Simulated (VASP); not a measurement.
Here is a VASP 6.6.1 calculation.

The input POSCAR:

```
MgTe
1.0
    0.0000000000      2.9723952200      2.9723952200
    2.9723952200      0.0000000000      2.9723952200
    2.9723952200      2.9723952200      0.0000000000
Te Mg
1 1
Direct
    0.5000000000      0.5000000000      0.5000000000
    0.0000000000      0.0000000000      0.0000000000
```

INCAR.step1

```
SYSTEM = MgTe
  ALGO = Normal
  EDIFF = 1E-5
  ENCUT = 520
  GGA = PE
  GGA_COMPAT = .FALSE.
  ISIF = 2
  ISMEAR = 0
  LASPH = .TRUE.
  LCHARG = .FALSE.
  LORBIT = 11
  LREAL = .FALSE.
  LSORBIT = .TRUE.
  LWAVE = .TRUE.
  MAGMOM = 0 0 0 0 0 0
  NBANDS = 20
  NELM = 80
  PREC = Accurate
  SIGMA = 0.02
```

Contents of INCAR.step2:

```
SYSTEM = MgTe
  ALGO = Normal
  EDIFF = 1E-6
  ENCUT = 520
  GGA = PE
  GGA_COMPAT = .FALSE.
  HFSCREEN = 0.2
  ISIF = 2
  ISMEAR = 0
  ISTART = 1
  LASPH = .TRUE.
  LCHARG = .FALSE.
  LHFCALC = .TRUE.
  LORBIT = 11
  LREAL = .FALSE.
  LSORBIT = .TRUE.
  LWAVE = .FALSE.
  MAGMOM = 0 0 0 0 0 0
  NBANDS = 20
  NELM = 80
  PREC = Accurate
  PRECFOCK = Fast
  SIGMA = 0.02
```

KPOINTS

```
k-points
0
G
  4 4 4
  0 0 0
```

Potentials or basis: VASP PAW PBE potentials, release 64 (Te, Mg).

Command:

```bash
$ cat potpaw_PBE.64/Te/POTCAR potpaw_PBE.64/Mg/POTCAR > POTCAR
$ cp INCAR.step1 INCAR
$ mpirun -np 1 vasp_ncl > vasp.out
$ cp INCAR.step2 INCAR
$ mpirun -np 1 vasp_ncl > vasp.out
```

(1) Predict the net moment.

(2) Predict the pressure.

Results:

(1) 0.00 μB per cell.

(2) -0.2 GPa.

Caveat: the k mesh is coarse (spacing up to 0.46 Å⁻¹), so the values aren't converged, least of all with exact exchange; the PAW data sets were made with another functional, which shifts forces and pressure a little.

The HSE06 single point with spin-orbit coupling behind this (2 atoms in its input) took 5.8 min of wall time on one MPI rank of Intel Xeon Platinum 8259CL (Skylake/Cascade Lake). The host was shared with other jobs.
